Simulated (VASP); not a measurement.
Set up this calculation in VASP 6.6.1, as the native input.

```yaml
Task: single point
Functional: PBEsol
Potentials_or_basis: VASP PAW PBE potentials, release 64 (Co, C)
Cutoff: 450 eV
k_mesh: 3 × 4 × 4
Occupations: gaussian, width 0.03 eV
Spin: collinear spin, ferromagnetic start
Starting_moments: "[1.0, 0.0, 0.0, 0.0, 0.0, 0.0, 0.0, 0.0, 0.0, 0.0, 0.0, 0.0, 0.0, 0.0, 0.0, 0.0, 0.0, 0.0, 0.0, 0.0, 0.0, 0.0, 0.0, 0.0] μB"
Fixed_moment: 1 μB
Hubbard_terms: Co d U = 4 eV
Dq: 0
Further_INCAR_settings: LREAL = Auto; ALGO = Normal; EDIFF = 1e-05
```

The structure of CoC23 (a cell with a defect) lies in POSCAR:

```
CoC23
1.0
    0.0000000000      5.3503200000      5.3503200000
    3.5668800000      0.0000000000      3.5668800000
    3.5668800000      3.5668800000      0.0000000000
Co C
1 23
Direct
    0.0000000000      0.0000000000      0.0000000000
    0.0000000000      0.0000000000      0.5000000000
    0.0000000000      0.5000000000      0.0000000000
    0.0000000000      0.5000000000      0.5000000000
    0.3333330000      0.0000000000      0.0000000000
    0.3333330000      0.0000000000      0.5000000000
    0.3333330000      0.5000000000      0.0000000000
    0.3333330000      0.5000000000      0.5000000000
    0.6666670000      0.0000000000      0.0000000000
    0.6666670000      0.0000000000      0.5000000000
    0.6666670000      0.5000000000      0.0000000000
    0.6666670000      0.5000000000      0.5000000000
    0.0833333333      0.1250000000      0.1250000000
    0.0833333333      0.1250000000      0.6250000000
    0.0833333333      0.6250000000      0.1250000000
    0.0833333333      0.6250000000      0.6250000000
    0.4166663333      0.1250000000      0.1250000000
    0.4166663333      0.1250000000      0.6250000000
    0.4166663333      0.6250000000      0.1250000000
    0.4166663333      0.6250000000      0.6250000000
    0.7500003333      0.1250000000      0.1250000000
    0.7500003333      0.1250000000      0.6250000000
    0.7500003333      0.6250000000      0.1250000000
    0.7500003333      0.6250000000      0.6250000000
```

These files were run (other wordings do the same):

INCAR

```
  PREC = Accurate
  ENCUT = 450
  EDIFF = 1E-5
  ISMEAR = 0
  SIGMA = 0.03
  LREAL = Auto
  LASPH = T
  NELM = 120
  ALGO = Normal
  ISIF = 2
  LWAVE = F
  LCHARG = F
  ISPIN = 2
  MAGMOM = 1 0 0 0 0 0 0 0 0 0 0 0 0 0 0 0 0 0 0 0 0 0 0 0
  LORBIT = 11
  NUPDOWN = 1
  LMAXMIX = 4
  LDAU = T
  LDAUTYPE = 2
  LDAUL = 2 -1
  LDAUU = 4 0
  LDAUJ = 0 0
  LDAUPRINT = 1
  GGA = PS
  KPAR = 4
```

KPOINTS

```
Automatic mesh
0
Gamma
  3 4 4
```

Potentials or basis: VASP PAW PBE potentials, release 64 (Co, C).

Command:

```sh
$ cat potpaw_PBE.64/Co/POTCAR potpaw_PBE.64/C/POTCAR > POTCAR
$ mpirun -np 4 vasp_std > vasp.out
```

Results of the run:

The largest force is 10.859 eV/Å, the net moment is 1.00 μB per cell and the site moments are Co +0.54; C +0.01, +0.00, +0.04, +0.03, +0.02 μB. The valence electrons inside the program's atomic spheres are Co 11.00; C 2.56, 2.57, 2.65, 2.66.

Caveat: the k mesh is coarse (spacing up to 0.38 Å⁻¹), so the values aren't converged; the PAW data sets were made with another functional, which shifts forces and pressure a little; the total moment is fixed, so each spin has its own Fermi level; the U is typed as a test and isn't derived for this compound.

It took 4.5 min on 4 MPI ranks on Intel(R) Xeon(R) Platinum 8488C (Sapphire Rapids), with other jobs on the host, peak memory 0.39 GiB a rank.
